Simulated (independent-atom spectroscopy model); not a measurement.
Peak areas are calculated for a homogeneous solid (computed cross sections, dipole angular factors, TPP-2M paths, tabulated binding energies of the elements, no chemical shifts). The TPP-2M gap parameter is set to 0, which shortens the paths if the solid is an insulator. At this photon energy non-dipole terms are ignored and TPP-2M is extrapolated. Listed are full shells bound by more than 14 eV, with kinetic energy above 150 eV and area above 1 % of the strongest (a doublet is listed only if both partners pass the cuts on binding and kinetic energy, and then whole if its stronger partner passes 1 %); Auger lines and the 2s levels of N, O and F are left out, and shallow levels are bands in real solids. Conditions: photon energy 9251.7 eV, 54.7° between source and analyser; density 6.858 g/cm³.

**Question.** Every element of the compound shows at least one peak. Which elements are present, and in what ratio?

```
binding energy (eV)  relative intensity
               40.4                 1.0
               41.9                0.76
              103.3                 7.9
              169.4                 4.4
              211.5                 2.1
              220.0                 1.6
              380.7                 4.1
              438.2                 2.4
              538.0                 2.3
              573.0                 6.4
              583.4                 4.7
              820.8                24.9
              870.8                14.4
             1006.0                19.0
             1662.0                 9.4
             1716.0                 7.0
             2107.0                15.4
             2365.0                 8.8
             2601.0                 7.3
             4341.0               100.0
             4612.0                56.2
             4939.0                53.6
```

In this model the signal per atom, relative to the largest, is 1.00 for the peak at 4341.0, 0.771 for the peak at 2107.0.

**Answer.** HfTe₅. Assignments: 40.4 Te 4d5/2, 41.9 Te 4d3/2, 103.3 Te 4p, 169.4 Te 4s, 211.5 Hf 4d5/2, 220.0 Hf 4d3/2, 380.7 Hf 4p3/2, 438.2 Hf 4p1/2, 538.0 Hf 4s, 573.0 Te 3d5/2, 583.4 Te 3d3/2, 820.8 Te 3p3/2, 870.8 Te 3p1/2, 1006.0 Te 3s, 1662.0 Hf 3d5/2, 1716.0 Hf 3d3/2, 2107.0 Hf 3p3/2, 2365.0 Hf 3p1/2, 2601.0 Hf 3s, 4341.0 Te 2p3/2, 4612.0 Te 2p1/2, 4939.0 Te 2s. Intensity over signal per atom gives Te 100.0/1.00 ≈ 100, Hf 15.4/0.771 ≈ 20, in the ratio 5 : 1.
